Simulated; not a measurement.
ZrPbO3:

```
Pb Zr O
1.0
     4.20893    0.00000    0.00000
     0.00000    4.20893    0.00000
     0.00000    0.00000    4.20893
Pb Zr O
1 1 3
Direct
  0.50000 0.50000 0.50000
  0.00000 0.00000 0.00000
  0.00000 0.50000 0.00000
  0.00000 0.00000 0.50000
  0.50000 0.00000 0.00000
```

The cell is a database's computed one.

```yaml
Program: an electronic-structure code
Task: relaxation of cell and atoms
Functional: PBEsol
Potentials_or_basis: built-in PAW
Cutoff: "420 eV (not typed: the program's choice for these potentials)"
k_mesh: 6 × 6 × 6
Occupations: fermi-dirac, width 0.05 eV
Spin: no spin polarisation
```

At the start: volume 14.91 Å³/atom.

Q: How do energy, volume and symmetry change on relaxing?

A: It ends after 7 steps and the volume is 14.20 Å³/atom (-4.7 %); space group Pm-3m (No. 221, to 0.05 Å).

The path:
| step | energy change (eV) | largest force (eV/Å) | volume (Å³) |
| --- | --- | --- | --- |
| 1 | 0.0000 | 0.0000 | 74.56 |
| 2 | -0.0773 | 0.0000 | 69.39 |
| 3 | -0.0941 | 0.0000 | 71.25 |
| 4 | -0.0947 | 0.0000 | 71.12 |
| 5 | -0.0858 | 0.0000 | 71.12 |
| 6 | -0.0862 | 0.0000 | 71.02 |
| 7 | -0.0858 | 0.0000 | 71.02 |

Final structure:
```xyz
5
Lattice="4.1413 0.0000 0.0000 0.0000 4.1413 0.0000 0.0000 0.0000 4.1413" Properties=species:S:1:pos:R:3 pbc="T T T"
Pb    2.0706    2.0706    2.0706
Zr    0.0000    0.0000    0.0000
O     0.0000    2.0706    0.0000
O     0.0000    0.0000    2.0706
O     2.0706    0.0000    0.0000
```

Caveat: the plane-wave basis is chosen anew once the cell has moved, so the energies of steps on either side of that aren't comparable; the pressure holds a Pulay correction of +0.6 GPa for the finite cutoff; the PAW data sets come from PBE, with cores solved anew for the run's functional, which leaves a small shift of forces and pressure.

Time and hardware: a run of the PBEsol cell relaxation behind this (5 atoms in its input) needed 20 s (wall time) on one thread of Intel Xeon at 2.3 GHz, with a peak memory of 0.43 GiB. The command was `dft run input.yaml --threads 1 --pin off --max-ram 3584MiB --backend cpu --events-out ev --progress --plain --runs-dir out`. The host was shared, so the time is rough. The program was a development build.
